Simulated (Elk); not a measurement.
An Elk run on TmZn with settings drawn from a wide range, so not all are converged; totals and levels move with the basis, and no second program has checked them. Computed with DFT, PBEsol, all-electron APW+lo, Dirac cores, scalar-relativistic bands with second-variational spin-orbit coupling (Elk 11.2.3 with local patches). Elk's input is in atomic units.

Command: `OMP_NUM_THREADS=1 elk` The run took about 1700 s on 1 thread of a shared machine.

```
tasks
  0
  110
  115
  15

xctype
  22

rgkmax
  8.5

gmaxvr
  18

lmaxapw
  8

lmaxo
  6

lmaxi
  4

nrmtscf
  1.5

nempty
  4

epspot
  1e-07

epsengy
  0.0001

maxscl
  60

swidth
  0.002

stype
  3

lradstp
  2

mixtype
  1

hmaxvr
  4

reducebf
  0.5

spinpol
  .true.

cmagz
  .true.

tforce
  .true.

lorbcnd
  .true.

autolinengy
  .true.

spinorb
  .true.

sppath
  './'

avec
  6.64049760193 0.00000000000 0.00000000000
  0.00000000000 6.64049760193 0.00000000000
  0.00000000000 0.00000000000 6.64049760193

atoms
  2
  'Tm.in'
  1
  0.000000000000 0.000000000000 0.000000000000   0.000 0.000 -0.200
  'Zn.in'
  1
  0.500000000000 0.500000000000 0.500000000000   0.000 0.000 0.000

ngridk
  8 8 8
```

Muffin-tin radii in the species files: Tm 2.52, Zn 2.16 bohr.

The geometry is COD entry 1539463, unchecked; take it as a test cell.

What does the run give?

It did not converge (60 SCF iterations).
```
Warning(gndstate): failed to reach self-consistency after 60 loops
```
